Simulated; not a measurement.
Crystal: ThPb3.

```
Th Pb
1.0
     4.85500    0.00000    0.00000
     0.00000    4.85500    0.00000
     0.00000    0.00000    4.85500
Th Pb
1 3
Direct
  0.00000 0.00000 0.00000
  0.50000 0.50000 0.00000
  0.50000 0.00000 0.50000
  0.00000 0.50000 0.50000
```

Program: an electronic-structure code. Alike in all runs: task band structure; potentials or basis all-electron LAPW, scalar-relativistic; no spin polarisation; cell as given; k mesh 6 × 6 × 6; cutoff (eV) 149; smearing fermi-dirac 0.05 eV; basis error allowed 0.002 eV/atom.

Q: Order these runs on this cell by their pressure, lowest first.
A. level LDA
B. level r2SCAN
C. level PBEsol

A: A (-2.6 GPa), C (-0.9 GPa), B (1.6 GPa).

Run times: 3 timed runs behind this (inputs of 4 atoms) took 18 to 24 s of wall time each, on 4 threads of Intel Xeon Platinum 8375C (Ice Lake). The hosts were shared with other jobs. The program was a development build.
